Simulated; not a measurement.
# A vibration from a frozen displacement in SiO$_{2}$

Theory: DFT LDA, scalar-relativistic, plane waves, PAW. Cutoff 420 eV, Γ-centred 8×8×8 k-points, Gaussian smearing of 0.05 eV. No spin polarisation. Energies are free energies at this smearing, counted from the undisturbed cell; pressure is positive in compression.

The undisturbed cell (relaxed at this level; this form isn't the usual structure):

```
Si O
1.0
    -2.46250    2.46250    3.64367
     2.46250   -2.46250    3.64367
     2.46250    2.46250   -3.64367
Si O
2 4
Direct
  0.00000 0.00000 0.00000
  0.75000 0.25000 0.50000
  0.97428 0.62500 0.84928
  0.37500 0.22428 0.34928
  0.77572 0.12500 0.15072
  0.87500 0.02572 0.65072
```

Every O atom is moved by x along the Cartesian unit vector (0.707, -0.707, 0.000); the cell and all other atoms stay fixed. The cell's volume is 88.38 Å³; the moved atoms weigh 63.996 u together and the others 56.170 u. Some rows repeat others by symmetry and weren't run.

```csv
x (Å),ΔE (meV/cell),total force on the moved atoms along the move (eV/Å),pressure (GPa)
-0.5000,10139.90,43.0450,39.0582
-0.4375,7639.23,36.9625,30.3172
-0.3750,5518.72,30.9168,22.5007
-0.3125,3770.16,25.0815,15.7381
-0.2500,2377.27,19.5437,10.1211
-0.1875,1320.60,14.3202,5.7102
-0.1250,581.42,9.3745,2.5419
-0.0625,144.50,4.6337,0.6358
0.0000,0.00,0.0000,-0.0008
0.0625,144.50,-4.6337,0.6358
0.1250,581.42,-9.3745,2.5419
0.1875,1320.60,-14.3202,5.7102
0.2500,2377.27,-19.5437,10.1211
0.3125,3770.16,-25.0815,15.7381
0.3750,5518.72,-30.9168,22.5007
0.4375,7639.23,-36.9625,30.3172
0.5000,10139.90,-43.0450,39.0582
```

Q: What frequency belongs to this motion?

A: The force constant is k = −dF/dx = 74.139 eV/Å², from the parabola through x = -0.0625, 0 and 0.0625. In every cell the moved atoms swing against the rest, so the mass is μ = m₁m₂/(m₁ + m₂) = 29.914 u, and ν̃ = 521.5 cm⁻¹ × √(|k|/μ) = 821 cm⁻¹. The pattern needn't be a normal mode: ν̃² is then a weighted mean of the squared nonzero frequencies at the zone centre of this cell, taken without macroscopic field, so it lies between the lowest and the highest of them.

Q: How far does the harmonic law reach?

A: At x = -0.500 Å, kx²/2 = 9267.34 meV against the computed 10139.90 meV (+9.4 %): the well stiffens in this direction at large amplitude.

Q: The pressure changes with x². What does that say about the frequency under compression?

A: With E = k(V)x²/2, k ∝ V^(−2γ) and x scaling with the cell as V^(1/3), P − P0 = −∂E/∂V = (2γ − 2/3) ΔE/V. At x = 0.1250 Å, V(P − P0) = 88.38 × 2.54264 / 160.2 eV = 1402.58 meV and ΔE = 581.42 meV, so γ = 1/3 + V(P − P0)/(2ΔE) = 1.54. This is the Grüneisen parameter of the motion under uniform scaling of the cell: shrinking the cell evenly by 1 % in volume raises the frequency by about 1.54 %.

The 821 cm⁻¹ reflects mainly the stiffness of the Si–O bond. Each oxygen bridges two silicon atoms, and the imposed shift shortens one of its bonds and lengthens the other while also pushing it sideways. The motion thus mixes stiff antisymmetric stretching with much softer Si–O–Si bending and rocking, so its closeness to silica's well-known intermediate-frequency band is no basis for an assignment. Opposite displacements are equivalent by symmetry, which removes the cubic term from the energy. The stiffening that remains probably comes from the steep repulsion in the shortened bonds, which outweighs the softening of the stretched ones.

The Grüneisen parameter of 1.54 has the same origin: uniform scaling forces every Si–O bond to shorten. Real silica frameworks of corner-sharing tetrahedra take up moderate pressure largely by tilting these units and closing the Si–O–Si angles, which costs far less energy. The value therefore describes bond compression and probably overstates how fast such a vibration would harden in a crystal whose atoms can relax under pressure.

Timing: 9 of the runs behind this (LDA single point; inputs of 6 atoms) took 8.9 to 15 s of wall time each (median 12 s), on 1 to 2 threads of Intel Xeon 6975P-C (Granite Rapids) or Intel Xeon at 2.5 GHz (Skylake/Cascade Lake). Launch command of the longest: `dft run input.yaml --threads 1 --pin off --max-ram 2560MiB --backend cpu --events-out ev --progress --plain --runs-dir out`. The hosts were shared with other jobs. The program was a development build.
